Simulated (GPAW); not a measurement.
TaS2:

```
Ta S
1.0
     3.35000    0.00000    0.00000
    -1.67500    2.90119    0.00000
     0.00000    0.00000    5.86000
Ta S
1 2
Direct
  0.00000 0.00000 0.00000
  0.66667 0.33333 0.75000
  0.33333 0.66667 0.25000
```

- Program: GPAW 26.7.0
- Task: relaxation of cell and atoms
- Functional: PBE
- Dispersion: D3(BJ)
- Potentials or basis: GPAW PAW data sets (gpaw-data 1.2.1)
- Cutoff: 600 eV
- Basis: pw
- k mesh: 7 × 7 × 4
- Occupations: fermi-dirac, width 0.05 eV
- Spin: no spin polarisation

At the start: pressure 5.8 GPa; volume 18.98 Å³/atom.

Question: How do energy, volume and symmetry change on relaxing?

Answer: Over 13 steps the energy falls by 35.7 meV/atom and the volume is 18.40 Å³/atom (-3.1 %); space group P-3m1 (No. 164, to 0.05 Å).

The path:
```tsv
step	energy change (eV)	largest force (eV/Å)	pressure (GPa)	volume (Å³)
1	0.0000	1.2675	5.76	56.95
2	-0.0539	0.7851	2.59	57.51
3	-0.0850	0.1502	-1.34	58.14
4	-0.0874	0.0950	-1.54	58.05
5	-0.0974	0.0800	-1.64	57.18
6	-0.1009	0.0692	-0.94	56.53
7	-0.1023	0.0100	-0.14	56.12
8	-0.1027	0.0474	0.13	56.01
9	-0.1036	0.1014	0.51	55.79
10	-0.1050	0.1334	0.78	55.46
11	-0.1063	0.1030	0.66	55.17
12	-0.1069	0.0390	0.25	55.14
13	-0.1071	0.0044	0.02	55.20
```

Final structure:
```xyz
3
Lattice="3.3273 0.0000 0.0000 -1.6636 2.8815 0.0000 0.0000 0.0000 5.7574" Properties=species:S:1:pos:R:3 pbc="T T T"
Ta    0.0000    0.0000    0.0000
S     1.6636    0.9605    4.2084
S     0.0000    1.9210    1.5490
```

Caveat: the real-space grid changes only in steps as the cell moves.

Time and hardware: the PBE+D3(BJ) cell relaxation behind this (3 atoms in its input) took 3.1 min (wall time) on one thread of AMD EPYC 7B13 (Zen 3). The host was shared with other jobs, which can slow a run.
